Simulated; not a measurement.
A first try at an equation of state with a fit of Li₃BrO, space group Pm-3m, using the DFT code, driven from Python.

`li3bro.py`
```python
# -*- coding: utf-8 -*-
"""Energy against volume for Li3BrO, with a fit."""

import dft as az
import numpy as np

vectors0 = np.array([
    [4.056, 0.0, 0.0],
    [0.0, 4.056, 0.0],
    [0.0, 0.0, 4.056],
])
sites = [
    ("Li", (0.5, 0.0, 0.0)),
    ("Li", (0.0, 0.5, 0.0)),
    ("Li", (0.0, 0.0, 0.5)),
    ("Br", (0.5, 0.5, 0.5)),
    ("O", (0.0, 0.0, 0.0)),
]


def make_crystal(cell):
    crystal = az.Crystal(lattice=az.Lattice.of(cell))
    for symbol, position in sites:
        crystal = crystal.atom(symbol, position)
    return crystal


def main():
    # uniform scaling of the cell
    volumes, energies = [], []
    for scale in np.linspace(0.94, 1.06, 7):
        cell = vectors0 * scale ** (1 / 3)
        setup = (
            make_crystal(cell).calculation()
            .functional("pbe")
            .pseudopotentials("paw")
            .basis(31 * az.Ry)
            .occupations("Fermi-Dirac", width=0.05)
            .hubbard("O", "f", u_eff=4.0)
            .kpoints(4, 4, 4)
        )
        report = setup.run(threads=1, pin="off").report
        volumes.append(abs(np.linalg.det(cell)) / len(sites))
        energies.append(report["free_energy_ev"] / len(sites))
        print(f"V = {volumes[-1]:8.4f} A^3/atom  F = {energies[-1]:.5f} eV/atom")

    # third-order Birch-Murnaghan: a cubic in V^(-2/3)
    x = np.array(volumes) ** (-2 / 3)
    poly = np.polynomial.Polynomial.fit(x, energies, 3).convert()
    roots = poly.deriv().roots()
    x0 = min((r.real for r in roots if abs(r.imag) < 1e-9 and poly.deriv(2)(r.real) > 0), key=lambda r: abs(r - x.mean()))
    v0 = x0 ** -1.5
    b0 = 4 / 9 * poly.deriv(2)(x0) * v0 ** (-7 / 3) * 160.21766
    b1 = 4 + 2 / 3 * x0 * poly.deriv(3)(x0) / poly.deriv(2)(x0)
    print(f"V0 = {v0:.4f} A^3/atom, B0 = {b0:.1f} GPa, dB/dP = {b1:.2f}")


if __name__ == "__main__":
    main()
```

```console
$ python li3bro.py
Traceback (most recent call last):
  File "li3bro.py", line 59, in <module>
    main()
    ~~~~^^
  File "li3bro.py", line 42, in main
    report = setup.run(threads=1, pin="off").report
             ~~~~~~~~~^^^^^^^^^^^^^^^^^^^^^^
  ...
dft.RefusalError: inconsistent input (hamiltonian.hubbard.sites[].l, hamiltonian.hubbard.sites[].shell): the file of O doesn't list 4f, and it can't be added: PBE doesn't bind the shell 4f of the free atom, whose level lies at +1.15 eV. Type an atom or ion with it (hamiltonian.pseudopotentials.projection_atoms), take another file or name another shell
```
(Library frames cut from the traceback.)

What is wrong, and how is it mended?

The fault: a Hubbard U is put on a shell that the element's potential lacks. Mended:

```diff
--- before
+++ after
@@ -38,3 +38,2 @@
             .occupations("Fermi-Dirac", width=0.05)
-            .hubbard("O", "f", u_eff=4.0)
             .kpoints(4, 4, 4)
```

After the fix:

```console
$ python li3bro.py
V =  12.5445 A^3/atom  F = -794.13754 eV/atom
V =  12.8114 A^3/atom  F = -794.13758 eV/atom
V =  13.0783 A^3/atom  F = -794.13594 eV/atom
V =  13.3452 A^3/atom  F = -794.13291 eV/atom
V =  13.6121 A^3/atom  F = -794.12849 eV/atom
V =  13.8790 A^3/atom  F = -794.12290 eV/atom
V =  14.1459 A^3/atom  F = -794.11622 eV/atom
V0 = 12.6806 A^3/atom, B0 = 48.7 GPa, dB/dP = 3.86
```

Absolute energies stand on the zero of these potentials, so only differences at equal settings mean something. The starting cell is as deposited in a crystallographic database; the results hold for this polymorph, which needn't be the stable one.

(A comment or docstring line of the script was reworded after the run, the code is as it ran; lines on the test bed's own set-up are left out of the output.)
